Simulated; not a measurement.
Crystal: Ti2AlC.

```
CELL_PARAMETERS angstrom
3.05745 0.00000 0.00000
-1.52872 2.64783 0.00000
0.00000 0.00000 13.68598
ATOMIC_POSITIONS crystal
Ti 0.33333 0.66667 0.41599
Ti 0.66667 0.33333 0.91599
Ti 0.66667 0.33333 0.58401
Ti 0.33333 0.66667 0.08401
Al 0.66667 0.33333 0.25000
Al 0.33333 0.66667 0.75000
C 0.00000 0.00000 0.50000
C 0.00000 0.00000 0.00000
```

The cell comes from a database or a generator and needn't be the stable form of this composition.

Program: an electronic-structure code. Alike in all runs: task projected density of states; potentials or basis built-in PAW; no spin polarisation; cell as given; k mesh 10 × 10 × 2; cutoff (eV) 420; smearing fermi-dirac 0.05 eV.

**Question.** Order these runs on this cell by their pressure, lowest first.
A. level PBEsol+U; U Ti d U = 2 eV; hubbard projectors ortho-atomic (the default); double counting fll (the default)
B. level PBEsol+U; U Ti d U = 6 eV; hubbard projectors ortho-atomic (the default); double counting fll (the default)
C. level PBEsol
D. level PBEsol+U; U Ti d U = 4 eV; hubbard projectors ortho-atomic (the default); double counting fll (the default)
E. level PBEsol+U; U Ti d U = 8 eV; hubbard projectors ortho-atomic (the default); double counting fll (the default)

**Answer.** C (-3.3 GPa), A (-1.5 GPa), D (0.4 GPa), B (2.7 GPa), E (6.0 GPa).

Caveats: the PAW data sets come from PBE, with cores solved anew for the run's functional, which leaves a small shift of forces and pressure; the density of states is complete only up to the lowest level of the last band computed; U without spin polarisation on a metal has little footing (some runs); the U is typed as a test and isn't derived for this compound (some runs).

Time and hardware: 5 timed runs behind this (inputs of 8 atoms) took 7.2 to 10 s of wall time each (median 9.1 s), on 4 threads of Arm Neoverse V1. Launch command: `dft run input.yaml --threads 4 --pin off --max-ram 11264MiB --backend cpu --events-out ev --progress --plain --runs-dir out`. The hosts were shared, so the times are rough. The program was a development build.
